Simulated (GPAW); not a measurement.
# CdTe (P6_3mc) in GPAW: equation of state

Aim: energy against volume of CdTe in PBEsol, for its equilibrium volume and stiffness.

Program: GPAW 26.7.0. These are calculated values, not measurements. Logs are shortened: lines on timing, memory, paths and dates and some standing lists are left out, and cuts for length are marked. The log counts tension as positive stress, the text compression.

### 1 The structure

The structure is hexagonal, space group P6_3mc (No. 186). The conventional cell has a = 4.633 Å, b = 4.633 Å, c = 7.602 Å, α = 90.00°, β = 90.00°, γ = 120.00°. Te (site symmetry 3m) has 4 Cd at 2.84 to 2.85 Å as nearest neighbours. Around Cd (site symmetry 3m) lie 4 Te at 2.84 to 2.85 Å.

Measurements of this composition are mostly on another form, of space group No. 216.

### 2 Equation of state, PBEsol

run.py reads:

```python
from ase import Atoms
from ase.eos import EquationOfState
from ase.io import Trajectory
from ase.units import GPa
from ase.parallel import parprint
from gpaw import GPAW, PW, setup_paths

setup_paths.insert(0, '.')

atoms = Atoms(['Te', 'Te', 'Cd', 'Cd'],
              cell=[[4.6332671542, 0.0, 0.0],
                    [-2.3166335771, 4.012527058, 0.0],
                    [0.0, 0.0, 7.60243218]],
              scaled_positions=[[0.6666666667, 0.3333333333, 0.87463544],
                                [0.3333333333, 0.6666666667, 0.37463544],
                                [0.6666666667, 0.3333333333, 0.50036456],
                                [0.3333333333, 0.6666666667, 0.00036456]],
              pbc=True)

traj = Trajectory('eos.traj', 'w')
volumes, energies = [], []
for x in [0.94, 0.96, 0.98, 1.0, 1.02, 1.04, 1.06]:
    a = atoms.copy()
    a.set_cell(atoms.cell * x**(1 / 3), scale_atoms=True)
    calc = GPAW(mode=PW(600),
                xc='PBEsol',
                kpts={'size': (7, 7, 4), 'gamma': True},
                occupations={'name': 'fermi-dirac', 'width': 0.05},
                nbands=31,
                convergence={'density': 1e-05, 'energy': 1e-05},
                maxiter=150,
                txt=f'eos-{x:.2f}.txt')
    a.calc = calc
    energies.append(a.get_potential_energy(force_consistent=True))
    volumes.append(a.get_volume())
    p = -a.get_stress()[:3].mean() / GPa
    calc.write(f'eos-{x:.2f}.gpw')
    traj.write(a)
    parprint(f'{x:.2f} {volumes[-1]:10.4f} A^3 {energies[-1]:14.6f} eV {p:9.3f} GPa', flush=True)

v0, e0, B = EquationOfState(volumes, energies, eos='birchmurnaghan').fit()
parprint(f'V0 = {v0:.4f} A^3, E0 = {e0:.6f} eV, B0 = {B / GPa:.2f} GPa')
```

Potentials or basis: PAW data sets generated in the run's folder for this functional, pw.

The run is started by

```console
$ gpaw-setup -f PBEsol Cd Te
$ OMP_NUM_THREADS=1 mpirun -n 4 gpaw python run.py
```

Log:

```text
__  _  _
 | _ |_)|_||  |
 |__||  | ||/\| - 26.7.0

Input parameters:
  mode=PW(ecut=600.0),
  convergence={'density': 1e-05, 'energy': 1e-05},
  kpts=MonkhorstPack(size=(7, 7, 4), gamma=True),
  maxiter=150,
  nbands=31,
  occupations=Occupations(name='fermi-dirac', width=0.05),
  xc=XC(name='PBEsol')

Diagonalizing LCAO Hamiltonian
Converting LCAO to pw mode

            Te

        Te  Cd

        Cd

Atoms  # Å, Bohr magnetons
|   | symbol |         x |        y |        z |    initial magnetic moments |
|---|--------|-----------|----------|----------|-----------------------------|
| 0 |     Te |  2.285324 | 1.319432 | 6.559489 | ( 0.0000,  0.0000,  0.0000) |
| 1 |     Te | -0.000000 | 2.638865 | 2.809647 | ( 0.0000,  0.0000,  0.0000) |
| 2 |     Cd |  2.285324 | 1.319432 | 3.752576 | ( 0.0000,  0.0000,  0.0000) |
| 3 |     Cd | -0.000000 | 2.638865 | 0.002734 | ( 0.0000,  0.0000,  0.0000) |

Unit cell  # Å
| periodic |         x |        y |        z |  lengths |     angles |
|----------|-----------|----------|----------|----------|------------|
|      yes |  4.570648 | 0.000000 | 0.000000 | 4.570648 |  90.000000 |
|      yes | -2.285324 | 3.958297 | 0.000000 | 4.570648 |  90.000000 |
|      yes |  0.000000 | 0.000000 | 7.499684 | 7.499684 | 120.000000 |

Number of symmetries: 6
Symmetry operations  # r_c * U_cc + t_c -> r_c
|   | kind |            matrix            |
|---|------|------------------------------|
| 0 |  σ   |  1, 1, 0,  0,-1, 0,  0, 0, 1 |
| 1 |  E   |  1, 0, 0,  0, 1, 0,  0, 0, 1 |
| 2 |  C3  |  0, 1, 0, -1,-1, 0,  0, 0, 1 |
| 3 |  σ   |  0,-1, 0, -1, 0, 0,  0, 0, 1 |
| 4 |  σ   | -1, 0, 0,  1, 1, 0,  0, 0, 1 |
| 5 |  C3  | -1,-1, 0,  1, 0, 0,  0, 0, 1 |

BZ-sampling:
  Number of BZ points: 196
  Number of IBZ points: 28

  Monkhorst-Pack size: [7, 7, 4]
  Monkhorst-Pack shift: [0.0, 0.0, 0.125]

K-points  # in reciprocal-cell coordinates
|     |                                coordinates |     weight |
|-----|--------------------------------------------|------------|
|   0 | (  0.00000000,   0.00000000,   0.00000000) | 0.00510204 |
|   1 | (  0.00000000,   0.00000000,   0.25000000) | 0.01020408 |
|   2 | (  0.00000000,   0.00000000,   0.50000000) | 0.00510204 |
|   3 | (  0.14285714,   0.00000000,  -0.25000000) | 0.03061224 |
|   4 | (  0.14285714,   0.00000000,   0.00000000) | 0.03061224 |
|   5 | (  0.14285714,   0.00000000,   0.25000000) | 0.03061224 |
|   6 | (  0.14285714,   0.00000000,   0.50000000) | 0.03061224 |
|   7 | (  0.28571429,  -0.14285714,   0.00000000) | 0.03061224 |
|   8 | (  0.28571429,  -0.14285714,   0.25000000) | 0.06122449 |
|   9 | (  0.28571429,  -0.14285714,   0.50000000) | 0.03061224 |
| ... |                                            |            |
|  27 | (  0.42857143,   0.42857143,   0.50000000) | 0.03061224 |

Plane wave coefficients: 4548
Cutoff: 600.0 eV

Spin-components: 1 (collinear spins)
Bands:           31
Projectors:      22
Spin-degeneracy: 2
Datatype:        complex128

Parallelization:
  kpt:    4
  domain: 1
  band:   1

Density:
  Valence electrons: 36.0
  Components: 1
  Grid points: [27 27 45]
  Charge: 0.0  # |e|

Potential:
  Grid points: [27 27 45]

species:
  Te:
    name:    Tellurium
    Z:       52.0
    valence: 6
    core:    46
    charge:  0.0  # [|e|]
    compensation charges:
      type: gauss
      rc: 0.36  # [Å]
      lmax: 2
    cutoffs:
      filter: 2.09  # [Å]
      core: 3.17  # [Å]
    projectors
    | kind |    occ | energy [eV] | rcut [Å] |
    |------|--------|-------------|----------|
    |   5s |  2.000 |     -15.132 |    1.180 |
    |   5p |  4.000 |      -5.970 |    1.196 |
    |    s |        |      12.080 |    1.180 |
    |    p |        |      21.241 |    1.196 |
    |    d |        |       0.000 |    1.238 |

    Using partial waves for Te as LCAO basis

  Cd:
    name:    Cadmium
    Z:       48.0
    valence: 12
    core:    36
    charge:  0.0  # [|e|]
    compensation charges:
      type: gauss
      rc: 0.38  # [Å]
      lmax: 2
    cutoffs:
      filter: 2.12  # [Å]
      core: 2.62  # [Å]
    projectors
    | kind |    occ | energy [eV] | rcut [Å] |
    |------|--------|-------------|----------|
    |   5s |  2.000 |      -5.696 |    1.191 |
    |   5p |  0.000 |      -1.145 |    1.228 |
    |   4d | 10.000 |     -11.735 |    1.164 |
    |    s |        |      21.516 |    1.191 |
    |    p |        |      26.066 |    1.228 |
    |    d |        |      15.476 |    1.164 |

    Using partial waves for Cd as LCAO basis

Reference energy: -673628.437856  # eV

eigensolver:
  PPCG
  Converge bands: occupied
  niter=2

density mixing:
  MSR1-Mixer
  Pratt-step length: 0.05
  Maximum mixing coefficient: 0.75
  Old densities: 10
  SVD Regularization: 0.005
  Good broyden scale: 1.0
  Trust region scale: 1.0
  Backstep threshold: 4.0
  History deletion threshold: 6.0
  Fourier metric: weight=20.0, sigma=0.015

occupation numbers:
  Fermi-Dirac:
    width: 0.0500  # eV

poisson solver:
  ecut: 4800.0  # eV

xc functional:
  name: PBEsol with 2 nearest neighbor stencil

convergence criteria:
[... 6 lines left out ...]
|iter     | |      energy | eigst |  dens |
|---------|-|-------------|-------|-------|
|iter:   1| |  -11.960273 | -0.37 |       |
|iter:   2| |  -11.872495 | -2.33 | -1.27 |
|iter:   3| |  -11.524331 | -1.63 | -1.31 |
|iter:   4| |  -11.517233 | -3.28 | -1.79 |
|iter:   5| |  -11.515629 | -3.71 | -2.26 |
|iter:   6| |  -11.515675 | -5.30 | -2.95 |
|iter:   7| |  -11.515682c| -6.50 | -3.53 |
|iter:   8| |  -11.515682c| -7.34 | -4.33 |
|iter:   9| |  -11.515682c| -7.46c| -4.61 |
|iter:  10| |  -11.515682c| -7.85c| -5.22c|

Converged in 10 steps
Energy contributions relative to reference atoms: (reference = -673628.437856)

Energy contributions:
  Kinetic:          32.806768
  Coulomb:         -30.237953
  Zero:              0.479754
  External:          0.000000
  Xc:              -14.564246
  Entropy:          -0.000012
  Spinorbit:         0.000000
  ----------------------------
  Free energy:     -11.515688
  Extrapolated:    -11.515682

dipole moment: (-0.000075, -0.000132, -19.483815)  # |e|*Ang

Fermi level: 4.027
Eigenvalues  # (at kpt = [0.000, 0.000, 0.000])
| band index |      eig [eV] | occ [0-2] |
|------------|---------------|-----------|
|          0 |        -7.596 |     2.000 |
|        ... |               |           |
|         10 |        -4.308 |     2.000 |
|         11 |        -3.976 |     2.000 |
|         12 |        -0.870 |     2.000 |
|         13 |         2.830 |     2.000 |
|         14 |         2.830 |     2.000 |
|         15 |         3.569 |     2.000 |
[... 8 lines left out ...]
|         24 |         9.323 |     0.000 |
|         25 |        10.852 |     0.000 |
|        ... |               |           |
|         30 |        12.633 |     0.000 |

Gap: 0.709 eV
Transition (v -> c):
  (s=0, k=0, n=17, [0.00, 0.00, 0.00]) -> (s=0, k=0, n=18, [0.00, 0.00, 0.00])
No difference between direct/indirect transitions

Stress tensor  # eV/Ang^3
|         x |         y |        z |
|-----------|-----------|----------|
|  0.000350 | -0.000000 | 0.000000 |
| -0.000000 |  0.000350 | 0.000000 |
|  0.000000 |  0.000000 | 0.000475 |

# Writing to eos-0.96.gpw (mode='')
```

It took 2.3 min on 4 MPI ranks of Arm Neoverse V2, shared host; peak memory 0.42 GiB.

What came out:

```yaml
Equilibrium_volume: 33.88 Å³/atom
Bulk_modulus_at_fixed_shape_and_positions: 42 GPa
Pressure_derivative_of_the_bulk_modulus: 4.8
```

Energy against volume, from the lowest point:
```
volume (Å³/atom)  energy (meV/atom)
          33.214               1.77
          33.921               0.00
          34.628               2.05
          35.334               7.49
          36.041              15.92
          36.748              27.01
          37.454              40.46
```

Caveat: the cell was scaled at fixed shape and fractional positions, which overstates the stiffness of a crystal with free parameters, most of all of layers and chains.
